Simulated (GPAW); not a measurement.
# CrN (P-6m2) in GPAW: settings compared, part 2 of 2

GPAW 26.7.0. The steps go on from the part before.

### Step 3. Band structure, PBEsol, collinear spin, ferromagnetic start

Input file run.py:

```python
from ase import Atoms
from ase.dft.bandgap import bandgap
from ase.io import write
from ase.units import GPa
from gpaw import GPAW, PW, setup_paths

setup_paths.insert(0, '.')

atoms = Atoms(['Cr', 'N'],
              cell=[[2.6717856673, 0.0, 0.0],
                    [-1.3358928337, 2.3138342614, 0.0],
                    [0.0, 0.0, 2.57894308]],
              scaled_positions=[[0.6666666667, 0.3333333333, 0.5],
                                [0.3333333333, 0.6666666667, 0.0]],
              pbc=True)
atoms.set_initial_magnetic_moments([3.0, 0.0])

calc = GPAW(mode=PW(800),
            xc='PBEsol',
            kpts={'size': (9, 9, 8), 'gamma': True},
            occupations={'name': 'fermi-dirac', 'width': 0.05},
            nbands=15,
            convergence={'density': 1e-05, 'energy': 1e-05},
            maxiter=150,
            txt='gpaw.txt')
atoms.calc = calc
energy = atoms.get_potential_energy()
forces = atoms.get_forces()
stress = atoms.get_stress()
calc.write('gs.gpw')
write('result.traj', atoms)
print(f'Energy: {energy:.6f} eV')
print('Forces (eV/A):')
print(forces.round(4))
print('Stress (GPa):', (stress / GPa).round(3))
print('Moments:', calc.get_magnetic_moments().round(3))
print('Fermi level:', round(calc.get_fermi_level(), 4), 'eV')
print(f'Gap: {bandgap(calc)[0]:.4f} eV, direct: {bandgap(calc, direct=True)[0]:.4f} eV')

path = atoms.cell.bandpath('GMKGALHA,LM,KH', npoints=60, eps=1e-4)
bs_calc = calc.fixed_density(kpts=path, symmetry='off', nbands=23,
                             convergence={'bands': 'CBM+6.0', 'eigenstates': 1e-6}, txt='bands.txt')
bs = bs_calc.band_structure()
bs.write('bs.json')
print(f'Gap on the path: {bandgap(bs_calc)[0]:.4f} eV')
```

Potentials or basis: PAW data sets generated in the run's folder for this functional, pw.

On the command line:

```bash
gpaw-setup -f PBEsol Cr N
OMP_NUM_THREADS=1 python run.py
```

gpaw.txt:

```text
__  _  _
 | _ |_)|_||  |
 |__||  | ||/\| - 26.7.0

Input parameters:
  mode=PW(ecut=800.0),
  convergence={'density': 1e-05, 'energy': 1e-05},
  kpts=MonkhorstPack(size=(9, 9, 8), gamma=True),
  maxiter=150,
  nbands=15,
  occupations=Occupations(name='fermi-dirac', width=0.05),
  xc=XC(name='PBEsol')

Diagonalizing LCAO Hamiltonian
Converting LCAO to pw mode

          Cr
        N

Atoms  # Å, Bohr magnetons
|   | symbol |         x |        y |        z |    initial magnetic moments |
|---|--------|-----------|----------|----------|-----------------------------|
| 0 |     Cr |  1.335893 | 0.771278 | 1.289472 | ( 0.0000,  0.0000,  3.0000) |
| 1 |      N | -0.000000 | 1.542556 | 0.000000 | ( 0.0000,  0.0000,  0.0000) |

Unit cell  # Å
| periodic |         x |        y |        z |  lengths |     angles |
|----------|-----------|----------|----------|----------|------------|
|      yes |  2.671786 | 0.000000 | 0.000000 | 2.671786 |  90.000000 |
|      yes | -1.335893 | 2.313834 | 0.000000 | 2.671786 |  90.000000 |
|      yes |  0.000000 | 0.000000 | 2.578943 | 2.578943 | 120.000000 |

Number of symmetries: 12
Symmetry operations  # r_c * U_cc + t_c -> r_c
|    | kind |            matrix            |
|----|------|------------------------------|
|  0 |  σ   |  1, 1, 0,  0,-1, 0,  0, 0, 1 |
|  1 |  C2  |  1, 1, 0,  0,-1, 0,  0, 0,-1 |
|  2 |  E   |  1, 0, 0,  0, 1, 0,  0, 0, 1 |
|  3 |  σ   |  1, 0, 0,  0, 1, 0,  0, 0,-1 |
|  4 |  C3  |  0, 1, 0, -1,-1, 0,  0, 0, 1 |
|  5 |  S3  |  0, 1, 0, -1,-1, 0,  0, 0,-1 |
|  6 |  σ   |  0,-1, 0, -1, 0, 0,  0, 0, 1 |
|  7 |  C2  |  0,-1, 0, -1, 0, 0,  0, 0,-1 |
[... 162 lines left out ...]
Energy contributions:
  Kinetic:          -7.658245
  Coulomb:           1.301365
  Zero:              0.405647
  External:          0.000000
  Xc:              -14.102015
  Entropy:          -0.014668
  Spinorbit:         0.000000
  ----------------------------
  Free energy:     -20.067917
  Extrapolated:    -20.060583

dipole moment: (1.496633, -0.864064, -6.405771)  # |e|*Ang

Total magnetic moment: (0.000000, 0.000000, -0.000202)

Local magnetic moments
|        x |        y |         z |
|----------|----------|-----------|
| 0.000000 | 0.000000 | -0.000212 |  # Cr   0
| 0.000000 | 0.000000 |  0.000010 |  # N    1

Fermi level: 13.115
Eigenvalues  # (at kpt = [0.000, 0.000, 0.000])
| band index |      eig [eV] | occ [0-1] |      eig [eV] | occ [0-1] |
|------------|---------------|-----------|---------------|-----------|
|          0 |        -5.505 |     1.000 |        -5.505 |     1.000 |
|          1 |         8.577 |     1.000 |         8.577 |     1.000 |
|          2 |         8.577 |     1.000 |         8.577 |     1.000 |
|          3 |         9.070 |     1.000 |         9.069 |     1.000 |
|          4 |        10.673 |     1.000 |        10.673 |     1.000 |
|          5 |        13.398 |     0.003 |        13.398 |     0.003 |
|          6 |        13.398 |     0.003 |        13.398 |     0.003 |
|          7 |        15.522 |     0.000 |        15.522 |     0.000 |
|          8 |        15.522 |     0.000 |        15.522 |     0.000 |
|          9 |        19.220 |     0.000 |        19.220 |     0.000 |
|         10 |        23.553 |     0.000 |        23.553 |     0.000 |
|         11 |        23.765 |     0.000 |        23.765 |     0.000 |
|         12 |        23.765 |     0.000 |        23.765 |     0.000 |
|        ... |               |           |               |           |
|         14 |        31.288 |     0.000 |        31.288 |     0.000 |

No gap
No difference between direct/indirect transitions

Forces  # eV/Ang
|        x |       y |       z |
|----------|---------|---------|
|  0.00000 | 0.00000 | 0.00000 |  # Cr   0
| -0.00000 | 0.00000 | 0.00000 |  # N    1

Stress tensor  # eV/Ang^3
|        x |        y |        z |
|----------|----------|----------|
| 0.023662 | 0.000000 | 0.000000 |
| 0.000000 | 0.023662 | 0.000000 |
| 0.000000 | 0.000000 | 0.009106 |

# Writing to gs.gpw (mode='')
```

stdout:

```text
Energy: -20.060583 eV
Forces (eV/A):
[[ 0.  0.  0.]
 [-0.  0.  0.]]
Stress (GPa): [3.791 3.791 1.459 0.    0.    0.   ]
Moments: [-0.  0.]
Fermi level: 13.115 eV
Gap: 0.0000 eV, direct: 0.0000 eV
Gap on the path: 0.0000 eV
```

What came out:

- Free energy: -20.0679 eV
- Pressure: -3.0 GPa
- Band gap along the path: none (metal or under the smearing width)
- Net moment: 0.00 μB per cell

Levels at the corners of the path, in eV from the Fermi level:
Spin up:
```tsv
point	band 1	band 2	band 3	band 4	band 5	band 6	band 7	band 8	band 9
Γ	-18.62	-4.54	-4.54	-4.05	-2.44	0.28	0.28	2.41	2.41
M	-16.00	-8.93	-4.86	-3.59	-3.16	-0.10	1.15	1.29	3.36
K	-15.66	-7.54	-6.88	-4.79	-0.89	-0.76	-0.05	0.60	4.16
Γ	-18.62	-4.54	-4.54	-4.05	-2.44	0.28	0.28	2.41	2.41
A	-16.23	-9.48	-3.68	-3.68	-1.45	-1.45	0.78	1.83	1.83
L	-15.43	-7.68	-7.05	-5.70	-1.16	0.98	1.26	2.29	4.14
H	-15.21	-8.39	-7.41	-4.74	-1.47	0.99	1.63	2.84	4.40
A	-16.23	-9.48	-3.68	-3.68	-1.45	-1.45	0.78	1.83	1.83
L	-15.43	-7.68	-7.05	-5.70	-1.16	0.98	1.26	2.29	4.14
M	-16.00	-8.93	-4.86	-3.59	-3.16	-0.10	1.15	1.29	3.36
K	-15.66	-7.54	-6.88	-4.79	-0.89	-0.76	-0.05	0.60	4.16
H	-15.21	-8.39	-7.41	-4.74	-1.47	0.99	1.63	2.84	4.40
```
Spin down:
```tsv
point	band 1	band 2	band 3	band 4	band 5	band 6	band 7	band 8	band 9
Γ	-18.62	-4.54	-4.54	-4.05	-2.44	0.28	0.28	2.41	2.41
M	-16.00	-8.93	-4.86	-3.59	-3.16	-0.10	1.15	1.29	3.36
K	-15.66	-7.54	-6.88	-4.79	-0.89	-0.76	-0.05	0.60	4.16
Γ	-18.62	-4.54	-4.54	-4.05	-2.44	0.28	0.28	2.41	2.41
A	-16.23	-9.48	-3.68	-3.68	-1.45	-1.45	0.78	1.83	1.83
L	-15.43	-7.68	-7.05	-5.70	-1.16	0.97	1.26	2.29	4.14
H	-15.21	-8.39	-7.41	-4.74	-1.47	0.99	1.63	2.84	4.40
A	-16.23	-9.48	-3.68	-3.68	-1.45	-1.45	0.78	1.83	1.83
L	-15.43	-7.68	-7.05	-5.70	-1.16	0.97	1.26	2.29	4.14
M	-16.00	-8.93	-4.86	-3.59	-3.16	-0.10	1.15	1.29	3.36
K	-15.66	-7.54	-6.88	-4.79	-0.89	-0.76	-0.05	0.60	4.16
H	-15.21	-8.39	-7.41	-4.74	-1.47	0.99	1.63	2.84	4.40
```

Caveat: the starting moments collapsed, and a magnetic state may lie lower.

### Step 4. Band structure, LDA, collinear spin, ferromagnetic start

run.py, as its differences from that of step 3:

```diff
@@ -4,5 +4,3 @@
 from ase.units import GPa
-from gpaw import GPAW, PW, setup_paths
-
-setup_paths.insert(0, '.')
+from gpaw import GPAW, PW
 
@@ -18,3 +16,3 @@
 calc = GPAW(mode=PW(800),
-            xc='PBEsol',
+            xc='LDA',
             kpts={'size': (9, 9, 8), 'gamma': True},
```

Potentials or basis: the program's PAW data sets (release 1.2.1) made for this functional, pw.

On the command line:

```bash
OMP_NUM_THREADS=1 python run.py
```

Results (log left out):

```yaml
Free_energy: -21.2716 eV
Pressure: -15.4 GPa
Band_gap_along_the_path: none (metal or under the smearing width)
Net_moment: 0.00 μB per cell
```

Stress tensor (GPa, compression positive):
```
-15.16   0.00   0.00
  0.00 -15.16   0.00
  0.00   0.00 -15.94
```

Levels at the corners of the path, in eV from the Fermi level:
Spin up:
```csv
point,band 1,band 2,band 3,band 4,band 5,band 6,band 7,band 8,band 9,band 10
Γ,-18.45,-4.54,-4.54,-4.05,-2.41,0.28,0.28,2.40,2.40,4.85
M,-15.81,-8.89,-4.86,-3.59,-3.12,-0.10,1.15,1.29,3.36,4.89
K,-15.47,-7.52,-6.82,-4.80,-0.89,-0.76,-0.04,0.61,4.14,4.90
Γ,-18.45,-4.54,-4.54,-4.05,-2.41,0.28,0.28,2.40,2.40,4.85
A,-16.02,-9.44,-3.68,-3.68,-1.46,-1.46,0.78,1.84,1.84,4.90
L,-15.28,-7.67,-7.00,-5.71,-1.12,0.97,1.26,2.32,4.13,4.88
H,-15.05,-8.40,-7.39,-4.70,-1.46,1.00,1.67,2.83,4.38,4.88
A,-16.02,-9.44,-3.68,-3.68,-1.46,-1.46,0.78,1.84,1.84,4.90
L,-15.28,-7.67,-7.00,-5.71,-1.12,0.97,1.26,2.32,4.13,4.88
M,-15.81,-8.89,-4.86,-3.59,-3.12,-0.10,1.15,1.29,3.36,4.89
K,-15.47,-7.52,-6.82,-4.80,-0.89,-0.76,-0.04,0.61,4.14,4.90
H,-15.05,-8.40,-7.39,-4.70,-1.46,1.00,1.67,2.83,4.38,4.88
```
Spin down:
```tsv
point	band 1	band 2	band 3	band 4	band 5	band 6	band 7	band 8	band 9	band 10
Γ	-18.45	-4.54	-4.54	-4.05	-2.41	0.28	0.28	2.40	2.40	4.85
M	-15.81	-8.89	-4.86	-3.59	-3.12	-0.10	1.15	1.29	3.36	4.89
K	-15.47	-7.52	-6.82	-4.80	-0.89	-0.76	-0.04	0.61	4.14	4.90
Γ	-18.45	-4.54	-4.54	-4.05	-2.41	0.28	0.28	2.40	2.40	4.85
A	-16.02	-9.44	-3.68	-3.68	-1.46	-1.46	0.78	1.84	1.84	4.90
L	-15.28	-7.67	-7.00	-5.71	-1.12	0.97	1.26	2.32	4.13	4.88
H	-15.05	-8.40	-7.39	-4.70	-1.46	1.00	1.67	2.83	4.38	4.88
A	-16.02	-9.44	-3.68	-3.68	-1.46	-1.46	0.78	1.84	1.84	4.90
L	-15.28	-7.67	-7.00	-5.71	-1.12	0.97	1.26	2.32	4.13	4.88
M	-15.81	-8.89	-4.86	-3.59	-3.12	-0.10	1.15	1.29	3.36	4.89
K	-15.47	-7.52	-6.82	-4.80	-0.89	-0.76	-0.04	0.61	4.14	4.90
H	-15.05	-8.40	-7.39	-4.70	-1.46	1.00	1.67	2.83	4.38	4.88
```

Caveat: the starting moments collapsed, and a magnetic state may lie lower.
